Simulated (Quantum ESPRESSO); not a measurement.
# HgS (P3_221) in Quantum ESPRESSO: further runs

Runs on HgS. Level: LDA. Tasks: single point, equation of state, band structure.

Everything below comes from runs of Quantum ESPRESSO 7.5. Logs are shortened: lines on timing, memory, paths and dates and some standing lists are left out, and cuts for length are marked.

## Step 1: The structure

It takes space group P3_221 (No. 154, trigonal). Conventional cell: a = 4.145 Å, b = 4.145 Å, c = 9.496 Å, α = 90.00°, β = 90.00°, γ = 120.00°. Around Hg (site symmetry 2) lie 2 S at 2.37 Å. Around S (site symmetry 2) lie 2 Hg at 2.37 Å.

Measurements of this composition are mostly on another form, of space group No. 152.

## Step 2: Single point, LDA, 22.14 Å³/atom

File pw.in:

```
&CONTROL
  calculation = 'scf'
  prefix = 'pwscf'
  outdir = './tmp'
  pseudo_dir = './pseudo'
  tstress = .true.
  disk_io = 'nowf'
/
&SYSTEM
  ibrav = 0
  nat = 6
  ntyp = 2
  ecutwfc = 45
  ecutrho = 360
  nbnd = 37
  occupations = 'smearing'
  smearing = 'fd'
  degauss = 0.00367493
/
&ELECTRONS
  conv_thr = 1.2d-09
  electron_maxstep = 120
  mixing_beta = 0.5
/
ATOMIC_SPECIES
Hg   200.5920 hg_lda_v1.uspp.F.UPF
S     32.0600 s_lda_v1.4.uspp.F.UPF
CELL_PARAMETERS angstrom
   4.0603844206    0.0000000000    0.0000000000
  -2.0301922103    3.5163960574    0.0000000000
   0.0000000000    0.0000000000    9.3021496884
ATOMIC_POSITIONS crystal
Hg     0.2802000000    0.2802000000    0.0000000000
Hg     0.0000000000    0.7198000000    0.3333333333
Hg     0.7198000000    0.0000000000    0.6666666667
S      0.5111000000    0.5111000000    0.5000000000
S      0.0000000000    0.4889000000    0.8333333333
S      0.4889000000    0.0000000000    0.1666666667
K_POINTS automatic
8 8 3 0 0 0
```

Potentials or basis: GBRV 1.5 LDA.

Launch:

```console
$ OMP_NUM_THREADS=1 mpirun -n 2 pw.x -nk 2 -in pw.in > pw.out
```

pw.out:

```text
This program is part of the open-source Quantum ESPRESSO suite
     for quantum simulation of materials; please cite
         "P. Giannozzi et al., J. Phys.:Condens. Matter 21 395502 (2009);
         "P. Giannozzi et al., J. Phys.:Condens. Matter 29 465901 (2017);
         "P. Giannozzi et al., J. Chem. Phys. 152 154105 (2020);
     in publications or presentations arising from this work. More details at

     Message from routine setup:
     using ibrav=0 with symmetry is DISCOURAGED, use correct ibrav instead

     K-points division:     npool     =       2
     Subspace diagonalization in iterative solution of the eigenvalue problem:
     a serial algorithm will be used

     G-vector sticks info
     --------------------
     sticks:   dense  smooth     PW     G-vecs:    dense   smooth      PW
     Sum        1459     745    211               103397    36639    5723

     Using Slab Decomposition

     bravais-lattice index     =            0
     lattice parameter (alat)  =       7.6730  a.u.
     unit-cell volume          =     896.2824 (a.u.)^3
     number of atoms/cell      =            6
     number of atomic types    =            2
     number of electrons       =        54.00
     number of Kohn-Sham states=           37
     kinetic-energy cutoff     =      45.0000  Ry
     charge density cutoff     =     360.0000  Ry
     scf convergence threshold =      1.2E-09
     mixing beta               =       0.5000
     number of iterations used =            8  plain     mixing
     Exchange-correlation=  SLA  PZ   NOGX NOGC
                           (   1   1   0   0   0   0   0)

     celldm(1)=   7.673015  celldm(2)=   0.000000  celldm(3)=   0.000000
     celldm(4)=   0.000000  celldm(5)=   0.000000  celldm(6)=   0.000000

     crystal axes: (cart. coord. in units of alat)
               a(1) = (   1.000000   0.000000   0.000000 )
               a(2) = (  -0.500000   0.866025   0.000000 )
               a(3) = (   0.000000   0.000000   2.290953 )

     reciprocal axes: (cart. coord. in units 2 pi/alat)
               b(1) = (  1.000000  0.577350 -0.000000 )
               b(2) = (  0.000000  1.154701  0.000000 )
               b(3) = (  0.000000 -0.000000  0.436500 )

     PseudoPot. # 1 for Hg read from file:
     hg_lda_v1.uspp.F.UPF
     Pseudo is Ultrasoft + core correction, Zval = 12.0
     Generated by new atomic code, or converted to UPF format
     Using radial grid of  985 points,  6 beta functions with:
                l(1) =   0
                l(2) =   0
                l(3) =   1
                l(4) =   1
                l(5) =   2
                l(6) =   2
     Q(r) pseudized with  8 coefficients,  rinner =    2.000   2.000   2.000
                                                       2.000   2.000

     PseudoPot. # 2 for S  read from file:
     s_lda_v1.4.uspp.F.UPF
     Pseudo is Ultrasoft + core correction, Zval =  6.0
     Generated by new atomic code, or converted to UPF format
     Using radial grid of  907 points,  6 beta functions with:
                l(1) =   0
                l(2) =   0
                l(3) =   1
                l(4) =   1
                l(5) =   2
                l(6) =   2
     Q(r) pseudized with  8 coefficients,  rinner =    1.300   1.300   1.300
                                                       1.300   1.300

     atomic species   valence    mass     pseudopotential
     Hg               12.00   200.59200     Hg( 1.00)
     S                 6.00    32.06000     S ( 1.00)

      6 Sym. Ops. (no inversion) found ( 4 have fractional translation)

   Cartesian axes

     site n.     atom                  positions (alat units)
         1        Hg     tau(   1) = (   0.1401000   0.2426603   0.0000000  )
         2        Hg     tau(   2) = (  -0.3599000   0.6233651   0.7636510  )
         3        Hg     tau(   3) = (   0.7198000   0.0000000   1.5273020  )
         4        S      tau(   4) = (   0.2555500   0.4426256   1.1454765  )
         5        S      tau(   5) = (  -0.2444500   0.4233998   1.9091275  )
         6        S      tau(   6) = (   0.4889000   0.0000000   0.3818255  )

     number of k points=    25  Fermi-Dirac smearing, width (Ry)=  0.0037
                       cart. coord. in units 2pi/alat
        k(    1) = (   0.0000000   0.0000000   0.0000000), wk =   0.0104167
        k(    2) = (   0.0000000   0.0000000   0.1454999), wk =   0.0208333
        k(    3) = (   0.0000000   0.1443376   0.0000000), wk =   0.0625000
        k(    4) = (   0.0000000   0.1443376   0.1454999), wk =   0.0625000
        k(    5) = (   0.0000000   0.2886751   0.0000000), wk =   0.0625000
        k(    6) = (   0.0000000   0.2886751   0.1454999), wk =   0.0625000
[... 17 lines left out ...]
        k(   24) = (  -0.1250000   0.3608439  -0.1454999), wk =   0.1250000
        k(   25) = (  -0.1250000   0.5051815  -0.1454999), wk =   0.1250000

     Dense  grid:   103397 G-vectors     FFT dimensions: (  48,  48, 108)

     Smooth grid:    36639 G-vectors     FFT dimensions: (  36,  36,  75)

     Initial potential from superposition of free atoms

     starting charge      53.9998, renormalised to      54.0000
     Starting wfcs are   39 randomized atomic wfcs

     Self-consistent Calculation

     iteration #  1     ecut=    45.00 Ry     beta= 0.50
     Davidson diagonalization with overlap
     ethr =  1.00E-02,  avg # of iterations =  5.5

     Threshold (ethr) on eigenvalues was too large:
     Diagonalizing with lowered threshold

     Davidson diagonalization with overlap
     ethr =  6.66E-04,  avg # of iterations =  1.8

     total energy              =    -394.76314516 Ry
     estimated scf accuracy    <       0.35836572 Ry

     iteration #  2     ecut=    45.00 Ry     beta= 0.50
     Davidson diagonalization with overlap
     ethr =  6.64E-04,  avg # of iterations =  2.0
[... 4 lines left out ...]
     iteration #  3     ecut=    45.00 Ry     beta= 0.50
     Davidson diagonalization with overlap
     ethr =  1.34E-04,  avg # of iterations =  6.1

     total energy              =    -394.87586057 Ry
     estimated scf accuracy    <       0.00393188 Ry

     iteration #  4     ecut=    45.00 Ry     beta= 0.50
     Davidson diagonalization with overlap
     c_bands:  1 eigenvalues not converged
     c_bands:  1 eigenvalues not converged
     ethr =  7.28E-06,  avg # of iterations = 10.5

     total energy              =    -394.87645777 Ry
     estimated scf accuracy    <       0.00046115 Ry

     iteration #  5     ecut=    45.00 Ry     beta= 0.50
     Davidson diagonalization with overlap
     ethr =  8.54E-07,  avg # of iterations =  4.5

     total energy              =    -394.87658045 Ry
     estimated scf accuracy    <       0.00001082 Ry
[... 19 lines left out ...]
     total energy              =    -394.87659562 Ry
     estimated scf accuracy    <          3.1E-09 Ry

     iteration #  9     ecut=    45.00 Ry     beta= 0.50
     Davidson diagonalization with overlap
     ethr =  5.71E-12,  avg # of iterations =  5.1

     End of self-consistent calculation

          k = 0.0000 0.0000 0.0000 (  4615 PWs)   bands (ev):

    -6.0037  -4.8956  -4.8956   0.1176   0.1176   0.5989   0.6335   0.6335
     1.0206   1.1536   1.2634   1.2634   1.5886   1.5886   1.7149   1.7149
     1.7820   1.8003   3.3822   3.3822   5.7665   6.2329   6.2329   6.4097
     7.4346   7.8211   7.8211   9.3657  11.0653  11.0653  12.7652  12.7652
    13.2561  14.2811  14.2811  15.2729  16.1938

          k = 0.0000 0.0000 0.1455 (  4556 PWs)   bands (ev):
[... 49 lines left out ...]
    -5.3777  -5.0692  -4.4863  -0.3459   0.5348   0.6619   0.8093   1.0059
     1.0145   1.3064   1.3276   1.4678   1.5770   1.7482   1.7590   1.8171
     1.8736   2.1102   3.1253   3.4793   3.8226   4.4919   5.7737   5.8966
     6.5943   6.9940   7.2161   9.9590  10.0476  11.0891  11.7075  13.0199
    13.9523  14.3095  14.8763  15.0746  16.2926

          k = 0.0000-0.5774 0.0000 (  4542 PWs)   bands (ev):

    -5.3391  -4.8347  -4.6151   0.0657   0.1662   0.6012   0.7689   0.8854
     0.9158   1.3150   1.4348   1.5684   1.6433   1.7693   1.7887   1.8677
     1.8831   2.4934   3.0421   3.2745   3.5938   4.8334   5.1314   5.5397
     6.6441   7.0330   7.0913   9.3971  10.7447  10.8321  10.9919  13.2942
    14.0654  14.6678  14.8398  15.0589  15.7865

          k = 0.0000-0.5774 0.1455 (  4584 PWs)   bands (ev):

    -5.2757  -5.0150  -4.4850  -0.3211   0.5109   0.6084   0.8056   1.0170
     1.0663   1.3354   1.3780   1.5168   1.6455   1.7836   1.8045   1.8473
     1.8706   2.1075   2.9218   3.3668   3.9749   4.4559   5.5898   5.8341
     5.9531   6.8927   7.1701   9.9872  10.1288  10.8721  11.6637  12.7672
    13.4611  14.5749  15.0872  15.4246  16.3567

          k = 0.1250 0.2165 0.0000 (  4570 PWs)   bands (ev):

    -5.7644  -4.8590  -4.7946   0.0326   0.0797   0.6893   0.7257   0.9379
     1.0146   1.1951   1.3346   1.3368   1.5537   1.6059   1.6367   1.7742
     1.8346   1.8672   3.4006   3.5900   4.5251   5.2886   6.2092   6.2444
     6.8319   7.0793   7.6383  10.2318  11.1598  11.6608  12.2361  12.5446
    13.2293  13.6434  14.4503  14.7965  16.2606
[... 67 lines left out ...]
    -5.1869  -4.9801  -4.5110  -0.3031   0.5732   0.7605   0.8878   0.9689
     1.1197   1.2399   1.3856   1.4800   1.6761   1.7146   1.7786   1.8342
     1.8975   2.0741   3.2136   3.4928   3.7628   4.6328   4.8983   5.4772
     5.9021   6.1414   7.2154  10.3841  10.7198  11.3087  12.3434  12.9745
    13.2910  14.0342  14.6119  15.1513  16.0211

          k = 0.0000 0.1443-0.1455 (  4546 PWs)   bands (ev):

    -5.7830  -5.4065  -4.4109  -0.4671   0.4836   0.5730   0.7613   0.8959
     1.0724   1.1086   1.1976   1.3083   1.5872   1.6286   1.6522   1.7364
     1.7949   1.8340   3.3254   3.8387   4.6532   5.8804   6.1439   6.6698
     7.2573   7.4479   7.7354  10.0886  10.9859  11.2014  12.2403  13.0746
    13.3032  13.8958  14.7819  15.0313  16.0163

          k = 0.0000 0.2887-0.1455 (  4563 PWs)   bands (ev):

    -5.5760  -5.2650  -4.4397  -0.4019   0.5369   0.6412   0.8326   0.9226
     1.0818   1.1706   1.2564   1.3917   1.5679   1.6494   1.6573   1.7718
     1.8242   1.8903   3.4478   3.5030   4.3166   5.3311   5.7776   6.1852
     6.8407   7.1581   7.4184  10.5880  10.8068  11.2223  11.6495  13.2134
    13.7035  13.9193  14.4941  14.9552  15.6763

          k = 0.0000 0.4330-0.1455 (  4590 PWs)   bands (ev):

    -5.3570  -5.1072  -4.4667  -0.3412   0.5408   0.6761   0.7552   1.0027
     1.0969   1.3047   1.3346   1.5013   1.6121   1.6835   1.7312   1.8285
     1.8614   1.9294   3.0273   3.5544   4.1371   4.8869   5.4705   5.7829
     6.2315   6.8713   7.2935  10.2224  10.6280  10.8982  11.6837  12.9176
    13.3566  14.4631  14.9530  15.1689  15.9798

          k =-0.1250 0.3608-0.1455 (  4570 PWs)   bands (ev):

    -5.4237  -5.1510  -4.4652  -0.3579   0.5475   0.7127   0.8084   0.9600
     1.0914   1.1865   1.3515   1.4625   1.5637   1.6612   1.6916   1.8042
     1.8615   1.9635   3.2581   3.6356   3.9357   4.9925   5.4769   6.0716
     6.4272   6.7885   7.2630  10.3683  11.0409  11.2990  11.7864  12.9247
    13.3205  13.8418  14.6236  15.1260  15.7265

          k =-0.1250 0.5052-0.1455 (  4579 PWs)   bands (ev):

    -5.2640  -5.0298  -4.4871  -0.3184   0.5376   0.6763   0.8118   1.0122
     1.0877   1.2729   1.4109   1.4979   1.6499   1.7216   1.7787   1.8429
     1.8847   2.0103   3.0236   3.4836   3.9477   4.7558   5.2389   5.5881
     5.9319   6.8002   7.1134  10.1579  10.5801  11.3691  11.6760  12.9123
    13.0588  14.1855  14.9514  15.5743  16.0572

     the Fermi energy is     8.6469 ev

!    total energy              =    -394.87659562 Ry
     estimated scf accuracy    <          6.1E-11 Ry
     smearing contrib. (-TS)   =      -0.00000000 Ry
     internal energy E=F+TS    =    -394.87659562 Ry

     The total energy is F=E-TS. E is the sum of the following terms:
     one-electron contribution =     -50.05722042 Ry
     hartree contribution      =      67.88798267 Ry
     xc contribution           =    -141.24406866 Ry
     ewald contribution        =    -271.46328920 Ry

     convergence has been achieved in   9 iterations

     Computing stress (Cartesian axis) and pressure

          total   stress  (Ry/bohr**3)                   (kbar)     P=       31.80
   0.00019074   0.00000000   0.00000000           28.06        0.00        0.00
   0.00000000   0.00019074   0.00000000            0.00       28.06        0.00
   0.00000000   0.00000000   0.00026703            0.00        0.00       39.28

=------------------------------------------------------------------------------=
   JOB DONE.
=------------------------------------------------------------------------------=
```

Run time: 63 s. Hardware: 2 MPI ranks of Arm Neoverse V2, shared host; peak memory 0.56 GiB.

Results:

```
Free energy            : -5372.5698 eV
Pressure               : 3.2 GPa
Band gap on the k mesh : 1.49 eV, indirect (least direct gap 1.54 eV)
```

Caveat: spin-orbit coupling is left out, which moves the levels of the heavy elements; an odd mesh through Γ misses points on the zone boundary, where band edges often lie.

## Step 3: Single point, LDA, 22.61 Å³/atom

pw.in, as its differences from that of step 2:

```diff
@@ -28,5 +28,5 @@
 CELL_PARAMETERS angstrom
-   4.0603844206    0.0000000000    0.0000000000
-  -2.0301922103    3.5163960574    0.0000000000
-   0.0000000000    0.0000000000    9.3021496884
+   4.0889796192    0.0000000000    0.0000000000
+  -2.0444898096    3.5411602258    0.0000000000
+   0.0000000000    0.0000000000    9.3676599431
 ATOMIC_POSITIONS crystal
```

Potentials or basis: GBRV 1.5 LDA.

Launch:

```console
$ OMP_NUM_THREADS=1 mpirun -n 2 pw.x -nk 2 -in pw.in > pw.out
```

It took 62 s on 2 MPI ranks of Arm Neoverse V2, shared host; peak memory 0.58 GiB.

The run converged. Its results:

| Item | Value |
| --- | --- |
| Free energy | -5372.6102 eV |
| Pressure | 1.4 GPa |
| Band gap on the k mesh | 1.42 eV, indirect (least direct gap 1.47 eV) |

Caveat: spin-orbit coupling is left out, which moves the levels of the heavy elements; an odd mesh through Γ misses points on the zone boundary, where band edges often lie.

(Continued in part 2 of 2.)
